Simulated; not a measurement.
This input for PtS2 was spoiled on purpose:

```yaml
crystal:
  lattice:
    - [3.547834948695, -2.886746259555e-11, 0.0]
    - [-1.773917474323, 3.072515194019, 0.0]
    - [0.0, 0.0, 5.595692226]
  atoms:
    - { symbol: Pt, position: [0.0, 0.0, 0.0] }
    - { symbol: S, position: [0.3333333333333, 0.6666666666667, 0.2204225226] }
    - { symbol: S, position: [0.6666666666667, 0.3333333333333, 0.7795774774] }
basis:
  ecutwfc: 500
  ecutrho_ratio: 4
kpoints:
  mp_grid: { grid: [8, 8, 4] }
hamiltonian:
  xc: r2scan
scf:
  occupations: { method: gaussian, width: 0.05 }
  max_iter: 5
output:
  forces: true
  stress: true
```

Launched as:
```sh
dft run input.yaml --threads 4 --pin off --max-ram 7168MiB --backend cpu --events-out ev --progress --plain --runs-dir out
```

Task: What is wrong with it?

Result: Too few SCF iterations. Against the sound input: scf.max_iter: 5.

What the program printed:

SCF trace (energy estimate counted from the last row):
```tsv
iteration	ΔE (eV)	density residual (eV)
1	0.034	4.58e-2
2	1.2e-03	5.76e-3
3	5.1e-04	1.53e-3
4	8.0e-06	2.68e-5
5	0.000	2.95e-6
```

```
Error: did not converge after 5 iterations: dr2 = 2.95e-6 (threshold 1.00e-7), under the density mixer `msr1`, which `scf.mixing.algorithm: auto` chose by the deck's other keys (type `scf.mixing.algorithm: msr1` to keep it); raise `scf.max_iter`, which need not help a stalled SCF, or adjust the mixing (`scf.mixing`) or, under a smearing, its width (`scf.occupations.width`, in either direction: another width is another result); this SCF holds its density and magnetisation to the symmetry operations that it keeps, and cannot end on a state that breaks one of them: if the state sought breaks one, re-run with `crystal.symmetry.detect: false`, without `crystal.symmetry.time_reversal: true`, on a non-collinear deck whose state breaks time reversal, with `crystal.symmetry.time_reversal: false` beside it (there exact exchange or a DFT+U term alone can polarise the run; a magnetic state wants starting …
```

The run ended without convergence. Run time: 1 s on 4 threads of Arm Neoverse V2, on a shared host, peak memory 0.43 GiB. The run before the change (r²SCAN, 500 eV, 8×8×4 mesh) gave:

```tsv
run	P (GPa)	gap on the mesh (eV)	cell moment (μB)	largest force component (eV/Å)
sound	0.0	1.37	–	0.000
```

The chain of runs began from a cell as deposited in COD, expanded in volume. Of that entry: the entry's cell lengths or inner coordinates differ somewhat from later room-temperature determinations. The relaxation kept the space group but changed the cell's proportions, one axis by 7 % at equal volume, so the results may not describe the measured structure. The database's entry of this formula in the relaxed cell's space group, P-3m1, has axes of 3.543 × 3.543 × 5.039 Å and 18.26 Å³/atom (1965), the relaxed one 3.548 × 3.548 × 5.596 Å and 20.33.

Of that run: Kohn–Sham gaps of semilocal functionals lie under measured ones, often by a third or more. The structure is built of weakly bound layers, and this functional has no dispersion term, so their spacing and all that hangs on it (volume, the soft elastic constants, low modes, dielectric constants) are poorly given.
